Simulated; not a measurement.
# Clamped-ion strain scan in LiPb

Theory: DFT PBE, scalar-relativistic, plane waves, PAW. Settings: plane waves to 420 eV, k-mesh 14×14×14 (Γ-centred), Gaussian smearing 0.15 eV. Spin–orbit coupling is left out, which can shift energies with elements as heavy as these. No spin polarisation. Energies are free energies at this smearing, counted from the undisturbed cell; pressure is positive in compression.

The starting cell (as given, not relaxed at this level; it stands at 1.5 GPa, and it needn't be the usual structure):

```
Li Pb
1.0
     3.52200    0.00000    0.00000
     0.00000    3.52200    0.00000
     0.00000    0.00000    3.52200
Li Pb
1 1
Direct
  0.50000 0.50000 0.50000
  0.00000 0.00000 0.00000
```

The cell is strained by ε times the Voigt pattern (1, 1, 0, 0, 0, 0) (xx, yy, zz, yz, xz, xy; engineering shear) with fractional coordinates fixed. The cell is metallic on the mesh throughout.

```
      ε  ΔE (meV/atom) stress summed along the pattern (GPa, tension positive) pressure (GPa)
-0.0200           13.3                                                    -7.01             3.2
-0.0100            5.4                                                        ?               ?
 0.0000            0.0                                                    -3.02             1.5
 0.0050           -1.8                                                    -2.15             1.1
 0.0150           -3.6                                                    -0.52             0.4
```

**Question.** Give the withheld values.

**Answer.** stress summed along the pattern (GPa, tension positive) at ε = -0.0100: -4.90; pressure (GPa) at ε = -0.0100: 2.3.

Timing: 5 of the runs behind this (PBE single point; inputs of 2 atoms) needed 2.7 to 6.5 s of wall time each (median 6.3 s), on one thread (processor not recorded). The program was a development build.
